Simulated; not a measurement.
# LuSb (Fm-3m): notebook

One crystal, LuSb, is run at these levels: RPBE+D4, revPBE+D3(BJ); tasks: relaxation of cell and atoms.

Everything below comes from runs of the program. Logs are shortened: lines on timing, memory, paths and dates and some standing lists are left out, and cuts for length are marked.

## (1) The structure

The structure is cubic, space group Fm-3m (No. 225). Conventional cell: a = 6.079 Å, b = 6.079 Å, c = 6.079 Å, α = 90.00°, β = 90.00°, γ = 90.00°. Around Lu (site symmetry m-3m) lie 6 Sb at 3.04 Å. Around Sb (site symmetry m-3m) lie 6 Lu at 3.04 Å.

The cell is a database's computed one.

## (2) Relaxation of cell and atoms, RPBE+D4

File input.yaml:

```yaml
crystal:
  lattice:
    - [0.0, 3.0393308489, 3.0393308489]
    - [3.0393308489, 0.0, 3.0393308489]
    - [3.0393308489, 3.0393308489, 0.0]
  atoms:
    - { symbol: Lu, position: [0.0, 0.0, 0.0] }
    - { symbol: Sb, position: [0.5, 0.5, 0.5] }
hamiltonian:
  xc: rpbe
  pseudopotentials: { kind: paw }
  dispersion: d4
kpoints:
  mp_grid: { grid: [8, 8, 8] }
scf:
  occupations: { method: fermi_dirac, width: 0.05 }
output:
  forces: true
  stress: true
relax:
  f_tol: 0.01
  max_steps: 40
  cell: { stress_tol: 0.05 }
```

Potentials or basis: built-in PAW.

Run with:

```sh
$ dft run input.yaml --threads 2 --pin off --max-ram 5632MiB --backend cpu --events-out ev --progress --plain --runs-dir out
```

Output:

```text
Warning: RAYON_NUM_THREADS=2 ignored (pool sized by the plan → 2); use --threads N
Engine: dft, x86_64-unknown-linux-gnu
Pseudopotentials: kind: paw
Pseudopotential: Lu, paw, valence charge 25, recommended cutoff 420 eV (normal), Lu.paw
Pseudopotential: Sb, paw, valence charge 15, recommended cutoff 420 eV (normal), Sb.paw
Functional definition: RPBE
  parameter kappa = 0.804
  parameter beta = 0.06672455060314922
  exchange = rpbe_x(kappa = kappa, mu = beta*pi^2/3)
  correlation = pbe_c(beta = beta)
Crystal: 2 atoms, lattice volume = 56.152 Å³
Basis set: ecut = 420 eV, 1067 PW (Γ), exchange–correlation on 60×60×60 points (8 copies of the dense FFT grid, shifted against one another)
Bands: 24, of which v1, the nominal top of the filled ones, is band 20 counted from 1 (19 counted from 0)
Symmetry: 48 space group operations
Space group: Fm-3m (ITA 225), of the structure as read, at distance tolerance 3.8e-5 Å
k-points: 29 of 512
Non-local potential: Lu, projectors of the file, l = 0: 3, l = 1: 2, l = 2: 2, l = 3: 3
Non-local potential: Sb, projectors of the file, l = 0: 2, l = 1: 2, l = 2: 2, l = 3: 2
PAW form: soft (Blöchl's): semilocal exchange-correlation on the pseudo side does not see the compensation charge
PAW frozen core: Lu, regenerated for the run's functional, and the local potential with it (the file was generated under x = pbe(κ = 0.804, μ = 0.2195149727645171), c = pbe(β = 0.06672455060314922))
PAW frozen core: Sb, regenerated for the run's functional, and the local potential with it (the file was generated under x = pbe(κ = 0.804, μ = 0.2195149727645171), c = pbe(β = 0.06672455060314922))
PAW one-centre angular grid: Lu, 590 points (default); XC on 64 Gauss nodes
PAW one-centre angular grid: Sb, 590 points (default); XC on 64 Gauss nodes
Initial density: superposition of atomic densities (neutral atoms: chi_scale 0, normalization atom), corrected by the library's trained network
Initial wavefunctions: pseudopotential atomic-orbital guess
Functional: x = rpbe, c = pbe(β = 0.06672455060314922)
SCF iter   1: F=—  HF=-21241.144742 eV  |F-HF|=—  |Δ(HF+E_count)|=         —  Δρ=2.26e-3  dr2=1.51e-3  ethr=1.77e-3  ⟨swp⟩=5.3  Hψ=3322  notcnv=0
preconditioner: auto → none  [insulator: Δε(μ)=0.275 eV  Ē_g=17.431 eV  σ=0.050 eV  W_gap=0.64  n_scr=14 (ndim 8)  ℏωp=30.5 eV  f_vac=0.000  D(μ)=0.37/eV (n_scr^D=0)  ε∞_Penn≈4.1]
SCF iter   2: F=—  HF=-21241.142636 eV  |F-HF|=—  |Δ(HF+E_count)|=   2.11e-3  Δρ=1.08e-3  dr2=3.37e-4  ethr=3.78e-6  ⟨swp⟩=3.1  Hψ=2139  notcnv=0
SCF iter   3: F=—  HF=-21241.142373 eV  |F-HF|=—  |Δ(HF+E_count)|=   2.63e-4  Δρ=8.65e-4  dr2=2.11e-4  ethr=8.43e-7  ⟨swp⟩=2.9  Hψ=1448  notcnv=0
SCF iter   4: F=—  HF=-21241.142485 eV  |F-HF|=—  |Δ(HF+E_count)|=   1.12e-4  Δρ=2.35e-4  dr2=4.58e-5  ethr=5.28e-7  ⟨swp⟩=2.0  Hψ=1103  notcnv=0
SCF iter   5: F=—  HF=-21241.142485 eV  |F-HF|=—  |Δ(HF+E_count)|=   1.15e-7  Δρ=5.32e-5  dr2=1.15e-6  ethr=1.15e-7  ⟨swp⟩=2.2  Hψ=1296  notcnv=0
SCF iter   6: F=-21241.142482 eV  HF=-21241.142482 eV  |F-HF|=3.05e-8  |Δ(HF+E_count)|=   2.35e-6  Δρ=1.21e-5  dr2=3.88e-8  ethr=2.50e-10  ⟨swp⟩=5.4  Hψ=4825  notcnv=0
SCF 1 converged in 6 iterations: F = -21241.142482 eV  dr2 = 3.88e-8
relax step   1: F+E_penalty+E_count = -21241.14248220 eV  Δ(F+E_penalty+E_count) = +0.000e0 eV  max|allowed force component| = 3.701e-29 eV/Å  Δτ_max = 0.0000 Å  P = -1.544 GPa  Ω = 56.152 Å³  (6 SCF iters, dr2 threshold 1.00e-7 eV, accepted)
[... 26 lines left out ...]
iter 1 solved again at ethr=5.23e-8 eV; its pass at ethr=3.10e-3 eV (dr2=2.09e-5 eV) is discarded
SCF iter   1: F=—  HF=-21241.149170 eV  |F-HF|=—  |Δ(HF+E_count)|=         —  Δρ=2.79e-5  dr2=9.49e-8  ethr=5.23e-8  ⟨swp⟩=5.6  Hψ=6507  notcnv=0
preconditioner: auto → none  [insulator: Δε(μ)=0.218 eV  Ē_g=17.452 eV  σ=0.050 eV  W_gap=0.61  n_scr=14 (ndim 8)  ℏωp=30.9 eV  f_vac=0.000  D(μ)=0.39/eV (n_scr^D=0)  ε∞_Penn≈4.1]
SCF iter   2: F=—  HF=-21241.149174 eV  |F-HF|=—  |Δ(HF+E_count)|=   3.11e-6  Δρ=1.80e-5  dr2=9.39e-8  ethr=2.37e-10  ⟨swp⟩=3.1  Hψ=1824  notcnv=0
SCF iter   3: F=—  HF=-21241.149174 eV  |F-HF|=—  |Δ(HF+E_count)|=   1.91e-8  Δρ=9.73e-6  dr2=1.33e-8  ethr=2.35e-10  ⟨swp⟩=2.6  Hψ=1372  notcnv=0
SCF iter   4: F=—  HF=-21241.149174 eV  |F-HF|=—  |Δ(HF+E_count)|=   2.54e-8  Δρ=3.56e-6  dr2=1.91e-9  ethr=3.31e-11  ⟨swp⟩=2.1  Hψ=1173  notcnv=0
SCF iter   5: F=—  HF=-21241.149174 eV  |F-HF|=—  |Δ(HF+E_count)|=   4.33e-9  Δρ=1.05e-6  dr2=1.88e-10  ethr=4.77e-12  ⟨swp⟩=2.1  Hψ=1257  notcnv=0
SCF iter   6: F=-21241.149174 eV  HF=-21241.149174 eV  |F-HF|=3.64e-12  |Δ(HF+E_count)|=  4.87e-10  Δρ=1.34e-7  dr2=5.17e-12  ethr=1.00e-12  ⟨swp⟩=7.5  Hψ=5237  notcnv=0
SCF 4 converged in 6 iterations: F = -21241.149174 eV  dr2 = 5.17e-12
relax step   4: F+E_penalty+E_count = -21241.14917359 eV  Δ(F+E_penalty+E_count) = +3.605e-4 eV  max|allowed force component| = 1.565e-29 eV/Å  Δτ_max = 0.0000 Å  P = -0.045 GPa  Ω = 54.821 Å³  stress off target by 4.45e-2 GPa  SCF on the basis re-selected at this cell (its energy is not comparable with the rows above)  (6 SCF iters)
basis re-selected at this cell: Δ(F+E_penalty+E_count) = +3.605e-4 eV, ΔP = -0.002 GPa vs the last step (what re-selecting the basis moved, of the pressure what is left beyond the Pulay correction that the steps carried, after the strain that the cell walked since its last selection, with what the two solves' SCF thresholds leave and, on support functions, any second-order correction that the steps lacked; it is no measure of the basis error at this ecutwfc). This SCF's stress stands 4.45e-2 GPa from its target on what of the cell is left free (relax.cell.stress_tol is 5.00e-2 GPa) and its largest allowed force component is 1.56e-29 eV/Å (relax.f_tol is 1.00e-2 eV/Å): within both
SCF converged after 6 iterations
Free energy (F): -21241.149174 eV
Harris-Foulkes:  -21241.149174 eV  (|F-HF|=3.64e-12)
Internal energy: -21241.146005 eV  (E = F + TS)
E sigma→0 (E₀):  -21241.147589 eV
Entropy (-TS):   -0.003169 eV (-1.584 meV/atom)
Fermi energy:    12.865372 eV
--- Per-component energies (eV) ---
  E_band       = -149.957774
  E_kinetic    = 627.365090
  E_local      = -8475.691059  (includes V_loc(G=0)·N_el)
  E_nonlocal   = 937.867117
  E_hartree    = 3630.085165
  E_xc         = -358.458199
  E_vxc        = -356.103209  (∫ρ·V_xc dr)
  E_paw        = -11972.060563  (= ΣΔE_a)
  E_vpaw       = -143.566107  (= ΣTr[D̂ρ^β])
  E_aug_tail   = 0.000036  (compensation charges beyond the density's cutoff)
  E_ewald      = -5628.780210
  E_disp       = -1.301905  (pairwise vdW)
  E_core_change = -0.171478  (= ΣΔE_core)
  E_smearing   = -0.003169  (= −TS)
  E_closure    = 0.000000  (closes the sum)
  Σ components = -21241.149174   (vs F -21241.149174, Δ=0.00e0)
--- Forces (eV/Å), atoms counted from 1 ---
  atom   1  Lu    -0.00000000     0.00000000     0.00000000
  atom   2  Sb     0.00000000    -0.00000000     0.00000000
  max |Σ_I F_I| component: 2.76e-29 eV/Å
--- Stress (GPa, compression-positive) ---
       -0.044532      -0.000000      -0.000000
       -0.000000      -0.044532       0.000000
        0.000000      -0.000000      -0.044532
  P = ⅓ Tr σ = -0.0445 GPa (-0.445 kbar)
--- Relaxed structure (3 steps of the walk, 3 accepted, 1 SCFs on fresh bases) ---
  F+E_penalty+E_count = -21241.14917359 eV   max|allowed force component| = 1.565e-29 eV/Å   (the final SCF, on the basis selected at the relaxed cell)
  cell:  # Å, volume = 54.8215 Å³
    - [3.566760423026913e-34, 3.0151361860821875, 3.0151361860821875]
    - [3.0151361860821875, -3.8215290246716934e-35, 3.0151361860821875]
    - [3.0151361860821875, 3.0151361860821875, -1.9107645123358462e-34]
  atoms:
    - { symbol: Lu, position: [-8.250899315641095e-37, 3.465377712189373e-36, 4.785521602489698e-36] }
    - { symbol: Sb, position: [0.5, 0.5, 0.5] }
```

Run time: 3.5 s. Hardware: 2 threads of Intel Xeon Platinum 8488C (Sapphire Rapids), shared host; peak memory 0.44 GiB.

Results:

```
Free energy                            : -21241.1492 eV
Relaxed volume                         : 27.41 Å³/atom
Relaxed cell                           : a = 4.264 Å, b = 4.264 Å, c = 4.264 Å, α = 60.00°, β = 60.00°, γ = 60.00°
Space group after relaxing (to 0.05 Å) : Fm-3m (No. 225)
Energy gained by relaxing              : 3.3 meV/atom
Ionic steps                            : 4
Pressure after relaxing                : 0.0 GPa
```

Step by step:
```csv
step,energy change (eV),largest force (eV/Å),volume (Å³)
1,0.0000,0.0000,56.15
2,-0.0032,0.0000,53.75
3,-0.0071,0.0000,54.82
4,-0.0067,0.0000,54.82
```

Final structure:
```cif
data_structure
_symmetry_space_group_name_H-M 'P 1'
_symmetry_Int_Tables_number 1
_cell_length_a 4.2640
_cell_length_b 4.2640
_cell_length_c 4.2640
_cell_angle_alpha 60.000
_cell_angle_beta 60.000
_cell_angle_gamma 60.000
_cell_volume 54.82
loop_
_atom_site_label
_atom_site_type_symbol
_atom_site_fract_x
_atom_site_fract_y
_atom_site_fract_z
_atom_site_occupancy
Lu1 Lu 0.00000 0.00000 0.00000 1
Sb1 Sb 0.50000 0.50000 0.50000 1
```

Caveat: the plane-wave basis is chosen anew once the cell has moved, so the energies of steps on either side of that aren't comparable; the PAW data sets come from PBE, with cores solved anew for the run's functional, which leaves a small shift of forces and pressure. The run has no spin-orbit coupling, so splittings on Lu, Sb are missing.

## (3) Relaxation of cell and atoms, revPBE+D3(BJ)

Edit input.yaml of step 2 so:

```diff
@@ -9,5 +9,5 @@
 hamiltonian:
-  xc: rpbe
+  xc: revpbe
   pseudopotentials: { kind: paw }
-  dispersion: d4
+  dispersion: d3bj
 kpoints:
@@ -19,2 +19,6 @@
   stress: true
+  write_density: true
+  write_potential: true
+  elf: true
+  volumetric_format: npy
 relax:
```

Potentials or basis: built-in PAW.

Run with:

```sh
$ dft run input.yaml --threads 2 --pin off --max-ram 5632MiB --backend cpu --events-out ev --progress --plain --runs-dir out
```

Output:

```text
Warning: RAYON_NUM_THREADS=2 ignored (pool sized by the plan → 2); use --threads N
Engine: dft, x86_64-unknown-linux-gnu
Pseudopotentials: kind: paw
Pseudopotential: Lu, paw, valence charge 25, recommended cutoff 420 eV (normal), Lu.paw
Pseudopotential: Sb, paw, valence charge 15, recommended cutoff 420 eV (normal), Sb.paw
Functional definition: revPBE
  parameter kappa = 1.245
  parameter beta = 0.06672455060314922
  exchange = pbe_x(kappa = kappa, mu = beta*pi^2/3)
  correlation = pbe_c(beta = beta)
Crystal: 2 atoms, lattice volume = 56.152 Å³
Basis set: ecut = 420 eV, 1067 PW (Γ), exchange–correlation on 60×60×60 points (8 copies of the dense FFT grid, shifted against one another)
Bands: 24, of which v1, the nominal top of the filled ones, is band 20 counted from 1 (19 counted from 0)
Symmetry: 48 space group operations
Space group: Fm-3m (ITA 225), of the structure as read, at distance tolerance 3.8e-5 Å
k-points: 29 of 512
Non-local potential: Lu, projectors of the file, l = 0: 3, l = 1: 2, l = 2: 2, l = 3: 3
Non-local potential: Sb, projectors of the file, l = 0: 2, l = 1: 2, l = 2: 2, l = 3: 2
PAW form: soft (Blöchl's): semilocal exchange-correlation on the pseudo side does not see the compensation charge
[... 82 lines left out ...]
  E_vxc        = -356.688322  (∫ρ·V_xc dr)
  E_paw        = -11966.110248  (= ΣΔE_a)
  E_vpaw       = -144.076626  (= ΣTr[D̂ρ^β])
  E_aug_tail   = 0.000034  (compensation charges beyond the density's cutoff)
  E_ewald      = -5666.668034
  E_disp       = -1.670226  (pairwise vdW)
  E_core_change = -0.121838  (= ΣΔE_core)
  E_smearing   = -0.003534  (= −TS)
  E_closure    = -0.000000  (closes the sum)
  Σ components = -21235.450761   (vs F -21235.450761, Δ=0.00e0)
--- Forces (eV/Å), atoms counted from 1 ---
  atom   1  Lu    -0.00000000    -0.00000000    -0.00000000
  atom   2  Sb     0.00000000    -0.00000000    -0.00000000
  max |Σ_I F_I| component: 4.66e-29 eV/Å
--- Stress (GPa, compression-positive) ---
       -0.010490      -0.000000      -0.000000
       -0.000000      -0.010490      -0.000000
       -0.000000      -0.000000      -0.010490
  P = ⅓ Tr σ = -0.0105 GPa (-0.105 kbar)
--- Band table (eV; the first three rows and the last of 29) ---
  k-point 0: bands = ["-43.3546", "-15.0285", "-15.0285", "-14.9894", "-14.9894", "-14.9894", "-14.0195", "-14.0195", "-14.0195", "2.5456", "7.8752", "7.8752", "7.8752", "7.8947", "7.9251", "7.9251", "7.9251", "14.0502", "14.0502", "14.0502", "14.3660", "14.3660", "14.3660", "15.1313"]
  k-point 1: bands = ["-43.3543", "-15.0384", "-15.0384", "-14.9902", "-14.9889", "-14.9889", "-14.0292", "-14.0087", "-14.0087", "2.7381", "7.8731", "7.8806", "7.8806", "7.8967", "7.9221", "7.9221", "7.9253", "12.4171", "13.0584", "13.0584", "14.6743", "14.6743", "14.8909", "16.2854"]
  k-point 2: bands = ["-43.3538", "-15.0619", "-15.0619", "-14.9922", "-14.9873", "-14.9873", "-14.0523", "-13.9834", "-13.9834", "3.2757", "7.8693", "7.8946", "7.8946", "7.9018", "7.9153", "7.9153", "7.9257", "10.4742", "12.0670", "12.0670", "15.1002", "15.2426", "15.2426", "18.0180"]
  k-point 28: bands = ["-43.3526", "-15.0709", "-15.0271", "-14.9885", "-14.9885", "-14.9808", "-14.0604", "-14.0604", "-13.9943", "4.4048", "7.8903", "7.9010", "7.9010", "7.9116", "7.9116", "7.9155", "7.9316", "10.2920", "10.2920", "10.3978", "15.6397", "15.7813", "15.7813", "17.3853"]
--- Relaxed structure (4 steps of the walk, 4 accepted, 1 SCFs on fresh bases) ---
  F+E_penalty+E_count = -21235.45076086 eV   max|allowed force component| = 2.337e-29 eV/Å   (the final SCF, on the basis selected at the relaxed cell)
  cell:  # Å, volume = 53.7292 Å³
    - [4.58583482960603e-34, 2.9949767291043465, 2.9949767291043465]
    - [2.9949767291043465, 2.038148813158237e-34, 2.9949767291043465]
    - [2.9949767291043465, 2.9949767291043465, 1.4776578895397212e-33]
  atoms:
    - { symbol: Lu, position: [-9.90107917723908e-36, 1.3201438902195799e-36, 6.600719451454498e-36] }
    - { symbol: Sb, position: [0.5, 0.5, 0.5] }
```

rho_z.tsv:

```text
# z_ang	rho[e/angstrom^3]
# format = dft-planar-average/11
# lattice	0.000000000	2.994976729	2.994976729
# lattice	2.994976729	0.000000000	2.994976729
# lattice	2.994976729	2.994976729	0.000000000
# sites	2
# site	71	0.000000000	-0.000000000	-0.000000000
# site	51	2.994976729	2.994976729	2.994976729
0.000000	1.844534e0
0.141185	1.724695e0
0.282369	1.419641e0
0.423554	1.050293e0
0.564738	7.236983e-1
0.705923	4.895495e-1
[... 22 lines left out ...]
3.953168	1.419641e0
4.094352	1.724695e0
```

It took 4.7 s on 2 threads of Intel Xeon Platinum 8488C (Sapphire Rapids), shared host; peak memory 0.45 GiB.

What came out:

- Free energy: -21235.4508 eV
- Relaxed volume: 26.86 Å³/atom
- Relaxed cell: a = 4.236 Å, b = 4.236 Å, c = 4.236 Å, α = 60.00°, β = 60.00°, γ = 60.00°
- Space group after relaxing (to 0.05 Å): Fm-3m (No. 225)
- Energy gained by relaxing: 10.9 meV/atom
- Ionic steps: 5
- Pressure after relaxing: 0.0 GPa
- Band gap on the k mesh: none (metal or under the smearing width)

The path:
```csv
step,energy change (eV),largest force (eV/Å),volume (Å³)
1,0.0000,0.0000,56.15
2,-0.0087,0.0000,51.88
3,-0.0223,0.0000,53.84
4,-0.0224,0.0000,53.73
5,-0.0218,0.0000,53.73
```

Final structure:
```cif
data_structure
_symmetry_space_group_name_H-M 'P 1'
_symmetry_Int_Tables_number 1
_cell_length_a 4.2355
_cell_length_b 4.2355
_cell_length_c 4.2355
_cell_angle_alpha 60.000
_cell_angle_beta 60.000
_cell_angle_gamma 60.000
_cell_volume 53.73
loop_
_atom_site_label
_atom_site_type_symbol
_atom_site_fract_x
_atom_site_fract_y
_atom_site_fract_z
_atom_site_occupancy
Lu1 Lu 0.00000 0.00000 0.00000 1
Sb1 Sb 0.50000 0.50000 0.50000 1
```

Levels at points of the mesh, in eV from the Fermi level:
| k point | band 17 | band 18 | band 19 | band 20 | band 21 | band 22 | band 23 | band 24 |
| --- | --- | --- | --- | --- | --- | --- | --- | --- |
| (0.00, 0.00, 0.00) | -5.23 | 0.90 | 0.90 | 0.90 | 1.21 | 1.21 | 1.21 | 1.98 |
| (0.00, 0.00, -0.50) | -5.21 | -5.05 | -1.93 | -1.93 | 3.30 | 3.39 | 3.39 | 3.46 |
| (0.00, -0.50, -0.50) | -5.24 | -3.45 | -0.92 | -0.92 | -0.58 | 1.86 | 2.98 | 4.23 |

Caveat: the plane-wave basis is chosen anew once the cell has moved, so the energies of steps on either side of that aren't comparable; pairwise dispersion overbinds metals, which lowers pressure and volume; the PAW data sets come from PBE, with cores solved anew for the run's functional, which leaves a small shift of forces and pressure.
